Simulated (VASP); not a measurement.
# NaHF2 (R-3m) in VASP: further runs

The runs below take NaHF2 through single point, with PBE.

Everything below comes from runs of VASP 6.6.1. Logs are shortened: lines on timing, memory, paths and dates and some standing lists are left out, and cuts for length are marked.

### 1 Starting point

It takes space group R-3m (No. 166, trigonal). The conventional cell has a = 3.474 Å, b = 3.474 Å, c = 13.750 Å, α = 90.00°, β = 90.00°, γ = 120.00°. Na (site symmetry -3m) has 6 F at 2.32 Å as nearest neighbours. Around F (site symmetry 3m) lie 1 H at 1.13 Å. H (site symmetry -3m) is surrounded by 2 F at 1.13 Å.

### 2 Single point, PBE

Contents of INCAR:

```
ADDGRID = F
ALGO = Normal
EDIFF = 1E-6
ENCUT = 450
GGA = PE
ISIF = 2
ISMEAR = 0
LASPH = T
LCHARG = F
LREAL = F
LWAVE = F
NELM = 100
PREC = Accurate
SIGMA = 0.05
```

Contents of KPOINTS:

```
k-points
0
Gamma
  2 2 2
```

Contents of POSCAR:

```
NaHF2
1.0
    1.7370000000      1.0028574176      4.5833333333
   -1.7370000000      1.0028574176      4.5833333333
    0.0000000000     -2.0057148352      4.5833333333
Na F H
1 2 1
Direct
    0.0000000000      0.0000000000      0.0000000000
    0.5824000000      0.5824000000      0.5824000000
    0.4176000000      0.4176000000      0.4176000000
    0.5000000000      0.5000000000      0.5000000000
```

Potentials or basis: VASP PAW PBE potentials, release 64 (Na_pv, F, H).

Command:

```bash
> cat potpaw_PBE.64/Na_pv/POTCAR potpaw_PBE.64/F/POTCAR potpaw_PBE.64/H/POTCAR > POTCAR
> mpirun -np 1 vasp_std > vasp.out
```

OUTCAR:

```text
EDIFF = 1E-6
   ENCUT = 450
   GGA = PE
   ISIF = 2
   ISMEAR = 0
   LASPH = T
   LREAL = F
   NELM = 100
   PREC = Accurate

 Found      4 irreducible k-points:

 Following reciprocal coordinates:
            Coordinates               Weight
  0.000000  0.000000  0.000000      1.000000
  0.500000 -0.000000  0.000000      3.000000
  0.500000  0.500000  0.000000      3.000000
  0.500000  0.500000  0.500000      1.000000
   k-points           NKPTS =      4   k-points in BZ     NKDIM =      4   number of bands    NBANDS=     15
   number of dos      NEDOS =    301   number of ions     NIONS =      4
   total plane-waves  NPLWV =  46656
   dimension x,y,z NGX =    36 NGY =   36 NGZ =   36
   dimension x,y,z NGXF=    72 NGYF=   72 NGZF=   72
   ions per type =               1   2   1
   NGX,Y,Z   is equivalent  to a cutoff of  11.96, 11.96, 11.96 a.u.
   NGXF,Y,Z  is equivalent  to a cutoff of  23.93, 23.93, 23.93 a.u.
 SYSTEM =  unknown system
   PREC   = accura    normal or accurate (medium, high low for compatibility)
   ISTART =      0    job   : 0-new  1-cont  2-samecut
   ICHARG =      2    charge: 1-file 2-atom 10-const
   ISPIN  =      1    spin polarized calculation?
   LNONCOLLINEAR =      F non collinear calculations
   LSORBIT =      F    spin-orbit coupling
   LASPH  =      T    aspherical Exc in radial PAW
   ENCUT  =  450.0 eV  33.07 Ry    5.75 a.u.   8.65  8.65  8.65*2*pi/ulx,y,z
   NELM   =    100;   NELMIN=  2; NELMDL= -5     # of ELM steps
   EDIFF  = 0.1E-05   stopping-criterion for ELM
   LREAL  =      F    real-space projection
   EDIFFG = 0.1E-04   stopping-criterion for IOM
   NSW    =      0    number of steps for IOM
   IBRION =     -1    ionic relax: 0-MD 1-quasi-New 2-CG
   NFREE  =      0    steps in history (QN), initial steepest desc. (CG)
   ISIF   =      2    stress and relaxation
   ISYM   =      2    0-nonsym 1-usesym 2-fastsym
   POTIM  = 0.5000    time-step for ionic-motion
   TEBEG  =    0.0;   TEEND  =   0.0 temperature during run
   PSTRESS=    0.0 pullay stress
   NELECT =      22.0000    total number of electrons
   NUPDOWN=      -1.0000    fix difference up-down
   EMIN   =  10.00;   EMAX   =-10.00  energy-range for DOS
   EFERMI =   0.00;   METHOD = LEGACY
   ISMEAR =     0;   SIGMA  =   0.05  broadening in eV -4-tet -1-fermi 0-gaus
   EFERMI_NEDOS =   21; number of points for ismear=-14 and -15
   IALGO  =     38    algorithm
   IMIX   =      4    mixing-type and parameters
     AMIX     =   0.40;   BMIX     =  1.00
     AMIX_MAG =   1.60;   BMIX_MAG =  1.00
  volume/ion in A,a.u.               =      11.98        80.82
  Fermi-wavevector in a.u.,A,eV,Ry     =   1.263063  2.386844 21.705771  1.595329
  Thomas-Fermi vector in A             =   2.396440
   LORBIT       =      0    0 simple, 1 ext, 2 COOP (PROOUT), +10 PAW based schemes
   GGA     = PE    functional components
   LHFCALC =     F    Hartree Fock is set to
   AEXX    =    0.0000 exact exchange contribution
   IVDW    =     0    specifies the selected vdW correction
   LEPSILON=     F    determine dielectric tensor
   LRPA    =     F    only Hartree local field effects (RPA)
 non-spin polarized calculation
 Gauss-broadening in eV      SIGMA  =   0.05
  energy-cutoff  :      450.00
  volume of cell :       47.90
 maximum number of plane-waves:      1038
 NGX is ok and might be reduce to    36
   NGX = 17   NGY = 17   NGZ = 17

 number of electron      21.9999998 magnetization

 Free energy of the ion-electron system (eV)
  ---------------------------------------------------
  ext. energy  EPLUGINS =         0.00000000
  ---------------------------------------------------
  free energy    TOTEN  =       -17.28540899 eV

  energy without entropy =      -17.28540899  energy(sigma->0) =      -17.28540899

 E-fermi :  -3.6152     XC(G=0):  -8.0561

 val. band max:       -3.8638450108   @ k =   0.5000   0.5000   0.5000
 cond. band min:       3.0613779309   @ k =   0.0000   0.0000   0.0000
 fundamental gap:      6.9252229418
 Fermi energy:        -3.6152199020

 k-point     1 :       0.0000    0.0000    0.0000
  band No.  band energies     occupation
      1     -24.3996      2.00000
      2     -23.2971      2.00000
      3     -22.3510      2.00000
      4     -22.3510      2.00000
      5     -22.1363      2.00000
      6      -8.8436      2.00000
      7      -4.3795      2.00000
      8      -4.3795      2.00000
      9      -4.0898      2.00000
     10      -4.0898      2.00000
     11      -4.0208      2.00000
     12       3.0614      0.00000
     13       9.3789      0.00000
     14      10.5770      0.00000
     15      13.7784      0.00000

 k-point     2 :       0.5000   -0.0000    0.0000
  band No.  band energies     occupation
      1     -24.4156      2.00000
      2     -23.0617      2.00000
      3     -22.3977      2.00000
      4     -22.3683      2.00000
      5     -22.2665      2.00000
      6      -8.4917      2.00000
      7      -5.4883      2.00000
      8      -4.5422      2.00000
      9      -4.3756      2.00000
     10      -4.2086      2.00000
     11      -4.1808      2.00000
     12       7.2480      0.00000
     13       7.9603      0.00000
     14      11.3471      0.00000
     15      11.6671      0.00000

 k-point     3 :       0.5000    0.5000    0.0000
  band No.  band energies     occupation
      1     -24.2636      2.00000
      2     -23.4094      2.00000
      3     -22.3982      2.00000
      4     -22.3686      2.00000
      5     -22.0725      2.00000
      6      -8.3746      2.00000
      7      -5.2489      2.00000
      8      -4.7189      2.00000
      9      -4.6652      2.00000
     10      -4.3894      2.00000
     11      -3.9805      2.00000
     12       8.1389      0.00000
     13       8.2779      0.00000
     14       9.8092      0.00000
     15       9.9561      0.00000

 k-point     4 :       0.5000    0.5000    0.5000
  band No.  band energies     occupation
      1     -24.3821      2.00000
      2     -23.2102      2.00000
      3     -22.3510      2.00000
      4     -22.3510      2.00000
      5     -22.2853      2.00000
      6      -8.2521      2.00000
      7      -4.9525      2.00000
      8      -4.5867      2.00000
      9      -4.5867      2.00000
     10      -3.8638      2.00000
     11      -3.8638      2.00000
     12       4.8154      0.00000
     13       5.9441      0.00000
     14      12.6085      0.00000
     15      15.3620      0.00000

------------------------ aborting loop because EDIFF is reached ----------------------------------------

  FORCE on cell =-STRESS in cart. coord.  units (eV):
  Direction    XX          YY          ZZ          XY          YZ          ZX
  --------------------------------------------------------------------------------------
  -------------------------------------------------------------------------------------
  Total       -0.2276270     -0.2276270      0.6357978      0.0000000      0.0000000      0.0000000
  in kB       -7.6131198     -7.6131198     21.2646320      0.0000000      0.0000000      0.0000000
  external PRESSURE =       2.0127975 kB  Pullay stress =       0.0000000 kB

 VOLUME and BASIS-vectors are now :
 -----------------------------------------------------------------------------
  energy-cutoff  :      450.00
  volume of cell :       47.90
      direct lattice vectors                 reciprocal lattice vectors
     1.737000000  1.002857418  4.583333333     0.287852619  0.166191787  0.072727273
    -1.737000000  1.002857418  4.583333333    -0.287852619  0.166191787  0.072727273
     0.000000000 -2.005714835  4.583333333     0.000000000 -0.332383575  0.072727273

 POSITION                                       TOTAL-FORCE (eV/Angst)
 -----------------------------------------------------------------------------------
      0.00000      0.00000      0.00000         0.000000      0.000000     -0.000000
      0.00000      0.00000      8.00800         0.000000      0.000000      0.380099
      0.00000      0.00000      5.74200         0.000000     -0.000000     -0.380099
      0.00000      0.00000      6.87500        -0.000000     -0.000000     -0.000000
 -----------------------------------------------------------------------------------
    total drift:                               -0.000000      0.000000      0.000000

  FREE ENERGIE OF THE ION-ELECTRON SYSTEM (eV)
  ---------------------------------------------------
  free  energy   TOTEN  =       -17.2854089919 eV

  energy  without entropy=      -17.2854089919  energy(sigma->0) =      -17.28540899
```

OSZICAR:

```text
N       E                     dE             d eps       ncg     rms          rms(c)
DAV:   1     0.193605688015E+03    0.19361E+03   -0.11882E+04   120   0.142E+03
DAV:   2    -0.733873865379E+01   -0.20094E+03   -0.19533E+03   148   0.377E+02
DAV:   3    -0.184443735660E+02   -0.11106E+02   -0.11094E+02   148   0.993E+01
DAV:   4    -0.186228424587E+02   -0.17847E+00   -0.17844E+00   148   0.139E+01
DAV:   5    -0.186263925790E+02   -0.35501E-02   -0.35501E-02   148   0.159E+00    0.693E+00
DAV:   6    -0.172923917346E+02    0.13340E+01   -0.51537E+00   148   0.187E+01    0.225E+00
DAV:   7    -0.172767358780E+02    0.15656E-01   -0.77277E-02   127   0.263E+00    0.141E+00
DAV:   8    -0.172835442415E+02   -0.68084E-02   -0.36860E-02   149   0.250E+00    0.148E-01
DAV:   9    -0.172848663466E+02   -0.13221E-02   -0.32928E-03   156   0.524E-01    0.888E-02
DAV:  10    -0.172854071734E+02   -0.54083E-03   -0.46324E-04   120   0.275E-01    0.203E-02
DAV:  11    -0.172854057866E+02    0.13868E-05   -0.35545E-05   176   0.569E-02    0.115E-02
DAV:  12    -0.172854092808E+02   -0.34941E-05   -0.12136E-05   134   0.386E-02    0.576E-03
DAV:  13    -0.172854089919E+02    0.28882E-06   -0.19675E-06   153   0.139E-02
   1 F= -.17285409E+02 E0= -.17285409E+02  d E =-.128845E-12
```

stdout:

```text
POSCAR found type information on POSCAR NaF H
 POSCAR found :  3 types and       4 ions
 scaLAPACK will be used
 LDA part: xc-table for (Slater+PW92), standard interpolation
 POSCAR, INCAR and KPOINTS ok, starting setup
 FFT: planning ... GRIDC
 FFT: planning ... GRID_SOFT
 FFT: planning ... GRID
 WAVECAR not read
 entering main loop
```

Run time: 14 s. Hardware: 1 thread of AMD EPYC, shared host; peak memory 0.16 GiB.

The run converged, but some of its settings lie outside the range that counts as converged, so its numbers aren't taken as properties of the crystal.

What came out:

```
Free energy            : -17.2854 eV
Largest force          : 0.380 eV/Å
Band gap on the k mesh : 6.93 eV, indirect (least direct gap 7.08 eV)
```

Caveat: the k mesh is coarse (spacing up to 1.07 Å⁻¹), so the values aren't converged; the cutoff is under 1.25 times the usual one of these potentials, so pressure, stress and relaxed cells hold a basis-set (Pulay) error.

### 3 Single point, PBE

Edit INCAR of step 2 so:

```diff
@@ -3,3 +3,3 @@
 EDIFF = 1E-6
-ENCUT = 450
+ENCUT = 550
 GGA = PE
```

KPOINTS is that of step 2.

POSCAR is that of step 2.

Potentials or basis: VASP PAW PBE potentials, release 64 (Na_pv, F, H).

Command:

```bash
> cat potpaw_PBE.64/Na_pv/POTCAR potpaw_PBE.64/F/POTCAR potpaw_PBE.64/H/POTCAR > POTCAR
> mpirun -np 1 vasp_std > vasp.out
```

Run time: 16 s. Hardware: 1 thread of AMD EPYC, shared host; peak memory 0.19 GiB.

These settings aren't checked as converged: the numbers below hold their error.

Results:

* Free energy: -17.2853 eV
* Pressure: 2.3 GPa
* Largest force: 0.370 eV/Å
* Band gap on the k mesh: 6.92 eV, indirect (least direct gap 7.07 eV)

Caveat: the k mesh is coarse (spacing up to 1.07 Å⁻¹), so the values aren't converged.

### 4 For comparison

An earlier run on the cell as given: functional PBE; potentials or basis VASP PAW PBE potentials, release 64 (Na_pv, F, H); cutoff 520 eV; k mesh 9 × 9 × 9; occupations fermi-dirac, width 0.05 eV; no spin polarisation.

* Pressure: 1.9 GPa
* Largest force: 0.361 eV/Å
* Band gap on the k mesh: 6.95 eV, indirect (least direct gap 7.10 eV)
